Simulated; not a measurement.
# PtS2 (P-3m1): notebook

Runs on PtS2. Level: PBE. Tasks: single point, equation of state.

Everything below comes from runs of the program. Logs are shortened: lines on timing, memory, paths and dates and some standing lists are left out, and cuts for length are marked.

## 1. The structure

It takes space group P-3m1 (No. 164, trigonal). Conventional cell: a = 3.543 Å, b = 3.543 Å, c = 5.039 Å, α = 90.00°, β = 90.00°, γ = 120.00°. Pt (site symmetry -3m) is surrounded by 6 S at 2.34 Å. S (site symmetry 3m) has 3 Pt at 2.34 Å as nearest neighbours.

## 2. Single point, PBE, 17.17 Å³/atom (volume scaled by 0.94)

input.yaml

```yaml
crystal:
  lattice:
    - [3.4708695004, 0.0, 0.0]
    - [-1.7354347502, 3.0058611606, 0.0]
    - [0.0, 0.0, 4.9359384846]
  atoms:
    - { symbol: Pt, position: [0.0, 0.0, 0.0] }
    - { symbol: S, position: [0.6666666667, 0.3333333333, 0.773] }
    - { symbol: S, position: [0.3333333333, 0.6666666667, 0.227] }
hamiltonian:
  xc: pbe
  pseudopotentials: { kind: paw }
kpoints:
  mp_grid: { grid: [9, 9, 5] }
scf:
  occupations: { method: fermi_dirac, width: 0.05 }
output:
  forces: true
  stress: true
  eigenvalues: true
  write_density: true
  write_potential: true
  elf: true
  volumetric_format: npy
```

Potentials or basis: built-in PAW.

The run is started by

```console
> dft run input.yaml --threads 2 --pin off --max-ram 5632MiB --backend cpu --events-out ev --progress --plain --runs-dir out
```

The log of the run:

```text
Warning: RAYON_NUM_THREADS=2 ignored (pool sized by the plan → 2); use --threads N
Engine: dft, x86_64-unknown-linux-gnu
Pseudopotentials: kind: paw
Pseudopotential: Pt, paw, valence charge 18, recommended cutoff 420 eV (normal), Pt.paw
Pseudopotential: S, paw, valence charge 6, recommended cutoff 420 eV (normal), S.paw
Functional definition: PBE
  parameter kappa = 0.804
  parameter beta = 0.06672455060314922
  exchange = pbe_x(kappa = kappa, mu = beta*pi^2/3)
  correlation = pbe_c(beta = beta)
Crystal: 3 atoms, lattice volume = 51.496 Å³
Basis set: ecut = 420 eV, 1007 PW (Γ), exchange–correlation on 48×48×72 points (8 copies of the dense FFT grid, shifted against one another)
Bands: 19, of which v1, the nominal top of the filled ones, is band 15 counted from 1 (14 counted from 0)
Symmetry: 12 space group operations
Space group: P-3m1 (ITA 164), of the structure as read, at distance tolerance 3.7e-5 Å
k-points: 50 of 405
Non-local potential: Pt, projectors of the file, l = 0: 3, l = 1: 2, l = 2: 2, l = 3: 1
Non-local potential: S, projectors of the file, l = 0: 2, l = 1: 2, l = 2: 2
PAW form: soft (Blöchl's): semilocal exchange-correlation on the pseudo side does not see the compensation charge
PAW one-centre angular grid: Pt, 590 points (default); XC on 64 Gauss nodes
PAW one-centre angular grid: S, 110 points (default); XC on 64 Gauss nodes
Initial density: superposition of atomic densities (neutral atoms: chi_scale 0, normalization atom), corrected by the library's trained network
Initial wavefunctions: pseudopotential atomic-orbital guess
Functional: x = pbe(κ = 0.804, μ = 0.2195149727645171), c = pbe(β = 0.06672455060314922)
SCF iter   1: F=—  HF=-14327.699542 eV  |F-HF|=—  |Δ(HF+E_count)|=         —  Δρ=3.86e-3  dr2=7.90e-3  ethr=1.77e-3  ⟨swp⟩=5.6  Hψ=4860  notcnv=0
preconditioner: auto → Resta (q_TF=auto, 2.493 Å⁻¹)  ε∞=6.4  [insulator: Δε(μ)=1.084 eV  Ē_g=10.417 eV  σ=0.050 eV  W_gap=1.00  n_scr=20 (ndim 8)  ℏωp=24.3 eV  f_vac=0.017  D(μ)=0.00/eV (n_scr^D=0)  ε∞_Penn≈6.4]
SCF iter   2: F=—  HF=-14327.698277 eV  |F-HF|=—  |Δ(HF+E_count)|=   1.27e-3  Δρ=2.03e-3  dr2=2.79e-3  ethr=2.63e-5  ⟨swp⟩=2.0  Hψ=1557  notcnv=0
SCF iter   3: F=—  HF=-14327.698183 eV  |F-HF|=—  |Δ(HF+E_count)|=   9.34e-5  Δρ=5.90e-4  dr2=2.02e-4  ethr=9.31e-6  ⟨swp⟩=2.0  Hψ=1505  notcnv=0
SCF iter   4: F=—  HF=-14327.698167 eV  |F-HF|=—  |Δ(HF+E_count)|=   1.64e-5  Δρ=2.36e-4  dr2=2.65e-5  ethr=6.74e-7  ⟨swp⟩=2.8  Hψ=1503  notcnv=0
SCF iter   5: F=—  HF=-14327.698165 eV  |F-HF|=—  |Δ(HF+E_count)|=   2.35e-6  Δρ=8.05e-5  dr2=5.44e-6  ethr=8.82e-8  ⟨swp⟩=2.0  Hψ=1420  notcnv=0
SCF iter   6: F=—  HF=-14327.698165 eV  |F-HF|=—  |Δ(HF+E_count)|=   1.56e-7  Δρ=3.16e-5  dr2=7.15e-7  ethr=1.81e-8  ⟨swp⟩=2.0  Hψ=1372  notcnv=0
SCF iter   7: F=-14327.698165 eV  HF=-14327.698165 eV  |F-HF|=1.58e-8  |Δ(HF+E_count)|=   2.07e-7  Δρ=4.50e-6  dr2=1.02e-8  ethr=3.33e-10  ⟨swp⟩=7.0  Hψ=6451  notcnv=0
SCF 1 converged in 7 iterations: F = -14327.698165 eV  dr2 = 1.02e-8
SCF converged after 7 iterations
Free energy (F): -14327.698165 eV
Harris-Foulkes:  -14327.698165 eV  (|F-HF|=1.58e-8)
Internal energy: -14327.698163 eV  (E = F + TS)
E sigma→0 (E₀):  -14327.698164 eV
Entropy (-TS):   -0.000002 eV (-0.001 meV/atom)
Fermi energy:    12.671628 eV
--- Per-component energies (eV) ---
  E_band       = -294.747035
  E_kinetic    = 861.056991
  E_local      = -3067.792506  (includes V_loc(G=0)·N_el)
  E_nonlocal   = 255.142631
  E_hartree    = 1219.218027
  E_xc         = -459.983557
  E_vxc        = -483.108928  (∫ρ·V_xc dr)
  E_paw        = -10654.491804  (= ΣΔE_a)
  E_vpaw       = -298.480339  (= ΣTr[D̂ρ^β])
  E_aug_tail   = 0.000195  (compensation charges beyond the density's cutoff)
  E_ewald      = -2480.848139
  E_smearing   = -0.000002  (= −TS)
  E_closure    = -0.000000  (closes the sum)
  Σ components = -14327.698165   (vs F -14327.698165, Δ=0.00e0)
--- Forces (eV/Å), atoms counted from 1 ---
  atom   1  Pt    -0.00000000    -0.00000000     0.00000000
  atom   2  S     -0.00000000    -0.00000000    -2.31715249
  atom   3  S      0.00000000     0.00000000     2.31715249
  max |Σ_I F_I| component: 1.39e-17 eV/Å
--- Stress (GPa, compression-positive) ---
       26.620528      -0.000000      -0.000000
       -0.000000      26.620528       0.000000
       -0.000000       0.000000      19.163323
  P = ⅓ Tr σ = 24.1348 GPa (241.348 kbar)
--- Band table (eV; the first three rows and the last of 50) ---
  k-point 0: bands = ["-87.6480", "-41.9457", "-41.9457", "-41.7614", "-4.0536", "-0.3816", "4.5073", "4.5073", "4.6743", "7.7622", "7.7622", "10.2248", "10.9233", "10.9233", "11.9465", "14.7750", "14.7750", "16.8322", "18.4240"]
  k-point 1: bands = ["-87.6480", "-41.9457", "-41.9457", "-41.7614", "-3.9627", "-0.6668", "4.5144", "4.5144", "5.1197", "7.7527", "7.7527", "10.0395", "10.8503", "10.8503", "11.6784", "14.9568", "14.9568", "16.9241", "19.0410"]
  k-point 2: bands = ["-87.6480", "-41.9457", "-41.9457", "-41.7614", "-3.7909", "-1.1079", "4.5260", "4.5260", "5.9131", "7.7379", "7.7379", "9.5356", "10.7380", "10.7380", "11.3598", "15.2724", "15.2724", "17.3455", "19.6796"]
  k-point 49: bands = ["-87.6473", "-41.9685", "-41.9685", "-41.7567", "-1.5002", "-1.5002", "5.0379", "5.0379", "5.1424", "7.4483", "7.4483", "8.1729", "8.4210", "10.1514", "10.1514", "14.3829", "14.3829", "19.4693", "20.1010"]
```

rho_z.tsv:

```text
# z_ang	rho[e/angstrom^3]
# format = dft-planar-average/11
# lattice	3.470869500	0.000000000	0.000000000
# lattice	-1.735434750	3.005861161	0.000000000
# lattice	0.000000000	0.000000000	4.935938485
# sites	3
# site	78	0.000000000	0.000000000	0.000000000
# site	16	1.735434750	1.001953720	3.815480449
# site	16	0.000000000	2.003907440	1.120458036
0.000000	1.638910e0
0.137109	1.573382e0
0.274219	1.403849e0
0.411328	1.183333e0
0.548438	9.578249e-1
0.685547	7.618868e-1
0.822656	6.157110e-1
0.959766	5.167262e-1
1.096875	4.495808e-1
1.233985	4.057082e-1
1.371094	3.758381e-1
1.508203	3.438769e-1
1.645313	2.988187e-1
1.782422	2.419583e-1
1.919532	1.838714e-1
2.056641	1.351250e-1
2.193750	1.007861e-1
2.330860	8.108823e-2
2.467969	7.469855e-2
2.605079	8.108823e-2
2.742188	1.007861e-1
2.879297	1.351250e-1
3.016407	1.838714e-1
3.153516	2.419583e-1
3.290626	2.988187e-1
3.427735	3.438769e-1
3.564844	3.758381e-1
3.701954	4.057082e-1
3.839063	4.495808e-1
3.976173	5.167262e-1
4.113282	6.157110e-1
4.250391	7.618868e-1
4.387501	9.578249e-1
4.524610	1.183333e0
4.661720	1.403849e0
4.798829	1.573382e0
```

v_z.tsv:

```text
# z_ang	v_es[eV]	v_tot[eV]
# format = dft-planar-average/11
# xc	pbe
# density_cutoff_ev	1680
# datasets	Pt=:simpson_from_first_knot:soft	S=:simpson_from_first_knot:soft
# lattice	3.470869500	0.000000000	0.000000000
# lattice	-1.735434750	3.005861161	0.000000000
# lattice	0.000000000	0.000000000	4.935938485
# sites	3
# site	78	0.000000000	0.000000000	0.000000000
# site	16	1.735434750	1.001953720	3.815480449
# site	16	0.000000000	2.003907440	1.120458036
0.000000	-4.388931e0	-1.932976e1
0.137109	-4.092014e0	-1.896636e1
0.274219	-3.328150e0	-1.799865e1
0.411328	-2.367379e0	-1.670076e1
0.548438	-1.243391e0	-1.512747e1
0.685547	1.998595e-1	-1.324867e1
0.822656	1.837190e0	-1.128173e1
0.959766	3.214531e0	-9.585072e0
1.096875	4.187445e0	-8.200065e0
1.233985	5.051829e0	-6.772433e0
1.371094	6.066180e0	-5.035866e0
1.508203	7.473366e0	-2.823128e0
1.645313	9.423633e0	-1.044095e-1
1.782422	1.166484e1	2.859287e0
1.919532	1.362718e1	5.561140e0
2.056641	1.494281e1	7.579174e0
2.193750	1.570432e1	8.919804e0
2.330860	1.611376e1	9.683343e0
2.467969	1.624157e1	9.913245e0
2.605079	1.611376e1	9.683343e0
2.742188	1.570432e1	8.919804e0
2.879297	1.494281e1	7.579174e0
3.016407	1.362718e1	5.561140e0
3.153516	1.166484e1	2.859287e0
3.290626	9.423633e0	-1.044095e-1
3.427735	7.473366e0	-2.823128e0
3.564844	6.066180e0	-5.035866e0
3.701954	5.051829e0	-6.772433e0
3.839063	4.187445e0	-8.200065e0
3.976173	3.214531e0	-9.585072e0
4.113282	1.837190e0	-1.128173e1
4.250391	1.998595e-1	-1.324867e1
4.387501	-1.243391e0	-1.512747e1
4.524610	-2.367379e0	-1.670076e1
4.661720	-3.328150e0	-1.799865e1
4.798829	-4.092014e0	-1.896636e1
```

Wall time 2.8 s (2 threads of Intel Xeon at 2.70GHz, shared host); peak memory 0.38 GiB.

Results:

- Free energy: -14327.6982 eV
- Pressure: 24.1 GPa
- Largest force: 2.317 eV/Å
- Band gap on the k mesh: 1.08 eV, indirect (least direct gap 1.13 eV)

Caveat: odd divisions of the mesh miss points on the zone boundary, where band edges often lie, so the gap on the mesh can be too wide; spin-orbit coupling is left out, which moves the levels of the heavy elements; forces of over 1 eV/Å show positions far from the minimum, so gaps and moduli don't describe the material at rest.

## 3. Single point, PBE, 17.53 Å³/atom (volume scaled by 0.96)

Edit input.yaml of step 2 so:

```diff
@@ -2,5 +2,5 @@
   lattice:
-    - [3.4708695004, 0.0, 0.0]
-    - [-1.7354347502, 3.0058611606, 0.0]
-    - [0.0, 0.0, 4.9359384846]
+    - [3.4953130487, 0.0, 0.0]
+    - [-1.7476565244, 3.0270298944, 0.0]
+    - [0.0, 0.0, 4.9706997601]
   atoms:
```

Potentials or basis: built-in PAW.

The run is started by

```console
> dft run input.yaml --threads 2 --pin off --max-ram 5632MiB --backend cpu --events-out ev --progress --plain --runs-dir out
```

Wall time 2.6 s (2 threads of Intel Xeon at 2.70GHz, shared host); peak memory 0.37 GiB.

The run converged. Its results:

- Free energy: -14327.8470 eV
- Pressure: 19.5 GPa
- Largest force: 1.934 eV/Å
- Band gap on the k mesh: 1.06 eV, indirect (least direct gap 1.11 eV)

Caveat: odd divisions of the mesh miss points on the zone boundary, where band edges often lie, so the gap on the mesh can be too wide; spin-orbit coupling is left out, which moves the levels of the heavy elements; forces of over 1 eV/Å show positions far from the minimum, so gaps and moduli don't describe the material at rest.

## 4. Single point, PBE, 17.90 Å³/atom (volume scaled by 0.98)

Edit input.yaml of step 3 so:

```diff
@@ -2,5 +2,5 @@
   lattice:
-    - [3.4953130487, 0.0, 0.0]
-    - [-1.7476565244, 3.0270298944, 0.0]
-    - [0.0, 0.0, 4.9706997601]
+    - [3.5194194177, 0.0, 0.0]
+    - [-1.7597097089, 3.0479066223, 0.0]
+    - [0.0, 0.0, 5.0049815314]
   atoms:
```

The run is started by

```console
> dft run input.yaml --threads 2 --pin off --max-ram 5632MiB --backend cpu --events-out ev --progress --plain --runs-dir out
```

It took 2.2 s on 2 threads of Intel Xeon at 2.70GHz, shared host; peak memory 0.37 GiB.

Results (log left out):

```
Free energy            : -14327.9659 eV
Pressure               : 15.3 GPa
Largest force          : 1.581 eV/Å
Band gap on the k mesh : 1.04 eV, indirect (least direct gap 1.09 eV)
```

Caveat: odd divisions of the mesh miss points on the zone boundary, where band edges often lie, so the gap on the mesh can be too wide; spin-orbit coupling is left out, which moves the levels of the heavy elements; forces of over 1 eV/Å show positions far from the minimum, so gaps and moduli don't describe the material at rest.

## 5. Single point, PBE, 18.26 Å³/atom

Edit input.yaml of step 4 so:

```diff
@@ -2,5 +2,5 @@
   lattice:
-    - [3.5194194177, 0.0, 0.0]
-    - [-1.7597097089, 3.0479066223, 0.0]
-    - [0.0, 0.0, 5.0049815314]
+    - [3.5432, 0.0, 0.0]
+    - [-1.7716, 3.0685012107, 0.0]
+    - [0.0, 0.0, 5.0388]
   atoms:
@@ -20,5 +20 @@
   eigenvalues: true
-  write_density: true
-  write_potential: true
-  elf: true
-  volumetric_format: npy
```

The run is started by

```console
> dft run input.yaml --threads 2 --pin off --max-ram 5632MiB --backend cpu --events-out ev --progress --plain --runs-dir out
```

Run time: 1.9 s. Hardware: 2 threads of Intel Xeon at 2.70GHz, shared host; peak memory 0.37 GiB.

Results (log left out):

```yaml
Free_energy: -14328.0577 eV
Pressure: 11.6 GPa
Largest_force: 1.257 eV/Å
Band_gap_on_the_k_mesh: 1.02 eV, indirect (least direct gap 1.07 eV)
```

Caveat: odd divisions of the mesh miss points on the zone boundary, where band edges often lie, so the gap on the mesh can be too wide; spin-orbit coupling is left out, which moves the levels of the heavy elements; forces of over 1 eV/Å show positions far from the minimum, so gaps and moduli don't describe the material at rest.

## 6. Single point, PBE, 18.63 Å³/atom (volume scaled by 1.02)

Edit input.yaml of step 5 so:

```diff
@@ -2,5 +2,5 @@
   lattice:
-    - [3.5432, 0.0, 0.0]
-    - [-1.7716, 3.0685012107, 0.0]
-    - [0.0, 0.0, 5.0388]
+    - [3.5666655845, 0.0, 0.0]
+    - [-1.7833327923, 3.088823003, 0.0]
+    - [0.0, 0.0, 5.0721705089]
   atoms:
@@ -20 +20,5 @@
   eigenvalues: true
+  write_density: true
+  write_potential: true
+  elf: true
+  volumetric_format: npy
```

Potentials or basis: built-in PAW.

The run is started by

```console
> dft run input.yaml --threads 2 --pin off --max-ram 5632MiB --backend cpu --events-out ev --progress --plain --runs-dir out
```

Wall time 2.9 s (2 threads of Intel Xeon at 2.70GHz, shared host); peak memory 0.38 GiB.

The run converged. Its results:

```yaml
Free_energy: -14328.1253 eV
Pressure: 8.2 GPa
Largest_force: 0.957 eV/Å
Band_gap_on_the_k_mesh: 1.00 eV, indirect (least direct gap 1.05 eV)
```

Caveat: odd divisions of the mesh miss points on the zone boundary, where band edges often lie, so the gap on the mesh can be too wide; spin-orbit coupling is left out, which moves the levels of the heavy elements.

## 7. Single point, PBE, 18.99 Å³/atom (volume scaled by 1.04)

Edit input.yaml of step 6 so:

```diff
@@ -2,5 +2,5 @@
   lattice:
-    - [3.5666655845, 0.0, 0.0]
-    - [-1.7833327923, 3.088823003, 0.0]
-    - [0.0, 0.0, 5.0721705089]
+    - [3.5898263996, 0.0, 0.0]
+    - [-1.7949131998, 3.1088808573, 0.0]
+    - [0.0, 0.0, 5.105107604]
   atoms:
```

The run is started by

```console
> dft run input.yaml --threads 2 --pin off --max-ram 5632MiB --backend cpu --events-out ev --progress --plain --runs-dir out
```

It took 2.2 s on 2 threads of Intel Xeon at 2.70GHz, shared host; peak memory 0.37 GiB.

It converged, with:

```
Free energy            : -14328.1712 eV
Pressure               : 5.2 GPa
Largest force          : 0.681 eV/Å
Band gap on the k mesh : 0.97 eV, indirect (least direct gap 1.03 eV)
```

Caveat: odd divisions of the mesh miss points on the zone boundary, where band edges often lie, so the gap on the mesh can be too wide; spin-orbit coupling is left out, which moves the levels of the heavy elements.

## 8. Single point, PBE, 19.36 Å³/atom (volume scaled by 1.06)

Edit input.yaml of step 7 so:

```diff
@@ -2,5 +2,5 @@
   lattice:
-    - [3.5898263996, 0.0, 0.0]
-    - [-1.7949131998, 3.1088808573, 0.0]
-    - [0.0, 0.0, 5.105107604]
+    - [3.6126921524, 0.0, 0.0]
+    - [-1.8063460762, 3.12868318, 0.0]
+    - [0.0, 0.0, 5.1376250896]
   atoms:
@@ -20,5 +20 @@
   eigenvalues: true
-  write_density: true
-  write_potential: true
-  elf: true
-  volumetric_format: npy
```

The run is started by

```console
> dft run input.yaml --threads 2 --pin off --max-ram 5632MiB --backend cpu --events-out ev --progress --plain --runs-dir out
```

It took 2.1 s on 2 threads of Intel Xeon at 2.70GHz, shared host; peak memory 0.37 GiB.

Results (log left out):

```
Free energy            : -14328.1976 eV
Pressure               : 2.5 GPa
Largest force          : 0.426 eV/Å
Band gap on the k mesh : 0.95 eV, indirect (least direct gap 1.01 eV)
```

Caveat: odd divisions of the mesh miss points on the zone boundary, where band edges often lie, so the gap on the mesh can be too wide; spin-orbit coupling is left out, which moves the levels of the heavy elements.

## 9. Equation of state, PBE

Potentials or basis: built-in PAW.

This step only gathers the single runs of the series.

What came out:

```yaml
Equilibrium_volume: "19.74 Å³/atom (rough: see the caveat)"
Bulk_modulus_at_fixed_shape_and_positions: 124 GPa (rough)
```

Energy against volume, from the lowest point:
| volume (Å³/atom) | energy (meV/atom) |
| --- | --- |
| 17.165 | 166.47 |
| 17.531 | 116.84 |
| 17.896 | 77.24 |
| 18.261 | 46.63 |
| 18.626 | 24.09 |
| 18.992 | 8.80 |
| 19.357 | 0.00 |

Caveat: the minimum lies near or beyond the end of the volumes run; the cell was scaled at fixed shape and fractional positions, which overstates the stiffness of a crystal with free parameters, most of all of layers and chains. The run has no spin-orbit coupling, so splittings on Pt are missing.
